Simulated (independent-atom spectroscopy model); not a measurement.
# CdFe₂O₄: X-ray fluorescence

Material: CdFe₂O₄, density 5.741 g/cm³ (from a DFT-relaxed cell). Calculated with the Sherman equation for a thick sample under monochromatic light: primary fluorescence only, ideal detector. Only a fixed set of main lines is modelled (Kα, Kβ; from Sc Lℓ, Lη, Lα, Lβ1-4,6,15, Lγ1-3; from Gd Mα and Mβ, which are rough), and Siegbahn partners within 80 eV are merged at their weighted mean. Lines under 1 keV or 0.3 % are left out.

Conditions: 12 keV photons, incidence 30°, take-off 60° from the surface.

```tsv
energy (keV)	assignment	relative intensity	depth (μm)
3.133	Cd Lα1,2	3.9	2.8
3.317	Cd Lβ1	1.8	3.1
3.389	Cd Lβ3,4	0.77	3.2
3.528	Cd Lβ2,15	0.49	3.5
6.400	Fe Kα1,2	100.0	4.8
7.058	Fe Kβ1,3	15.6	5.6
```

The depth is the 1/e sampling depth of each line in this geometry.

Problem. How do the shares of the listed intensity compare with the atomic fractions?

Solution. Fe: 94.3 % of the intensity, 28.6 % of the atoms; Cd: 5.7 % of the intensity, 14.3 % of the atoms. Excitation, fluorescence yield and absorption in the matrix differ from line to line. No peak is listed for O (not excited, outside the range or under the cut).
